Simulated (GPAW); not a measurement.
Runs of GPAW 26.7.0 on SnS2 (Berndtite-2T). It takes space group P-3m1 (No. 164, trigonal). The conventional cell has a = 3.639 Å, b = 3.639 Å, c = 5.868 Å, α = 90.00°, β = 90.00°, γ = 120.00°. Around Sn (site symmetry -3m) lie 6 S at 2.56 Å. Around S (site symmetry 3m) lie 3 Sn at 2.56 Å. 

| task | level | potentials or basis | cell | k mesh | cutoff (eV) | smearing | maxiter | k mesh for the Wannier functions | dis froz max | extra bands | num iter | other keys | mesh quality | gap on the mesh (eV) | pressure (GPa) | largest force (eV/Å) |
| --- | --- | --- | --- | --- | --- | --- | --- | --- | --- | --- | --- | --- | --- | --- | --- | --- |
| wannier90 | r2SCAN | GPAW PAW data sets (gpaw-data 1.2.1), pw | as given | 8 × 8 × 5 | 600 | fermi-dirac 0.05 eV | 150 | 5 × 5 × 5 | 1 | 4 | 0 | - | not flagged | (b) | (a) | 0.03 |
| gruneisen | PBE | GPAW PAW data sets (gpaw-data 1.2.1), newer versions, pw | relaxed | 6 × 6 × 3 | 510 | fermi-dirac 0.05 eV | 50 | - | - | - | - | several, not listed | not flagged | 1.55 | 0.0 | - |
| electron localisation function | PBEsol | PAW data sets generated in the run's folder for this functional, pw | as given | 4 × 4 × 3 | 590 | fermi-dirac 0.01 eV | 150 | - | - | - | - | - | coarse | 1.34 | 1.2 | 0.01 |
| Born charges | PBEsol | PAW data sets generated in the run's folder for this functional, pw | atoms relaxed | 4 × 4 × 3 | 590 | fermi-dirac 0.01 eV | 50 | - | - | - | - | several, not listed | coarse | 1.34 | 1.2 | - |

Alike in all rows: no spin polarisation.

Problem. Fill in the values left out.

Solution. (a) 1.9; (b) 1.79.

Caveats: some runs use coarse meshes; spin-orbit coupling is left out, which moves the levels of the heavy elements; an odd mesh through Γ misses points on the zone boundary, where band edges often lie (some runs); the LO-TO splitting is left out (some runs); this functional lacks dispersion, which binds the layers, so the pressure and a relaxed spacing across them are unreliable (some runs); the PAW data sets were made with another functional, which shifts forces and pressure a little (some runs); the cutoff is short for stress and forces, so pressures can be off by a GPa or more (some runs); the density grid can change from cell to cell, which puts small steps into energies and stress (some runs).

A k mesh can miss the band edges, and the runs leave out spin-orbit coupling on Sn.

Run times: 4 timed runs behind this (inputs of 3 atoms) took 17 s to 9.9 min of wall time each, on one thread of various Arm Neoverse and Intel Xeon processors. The hosts were shared with other jobs, which can slow a run.
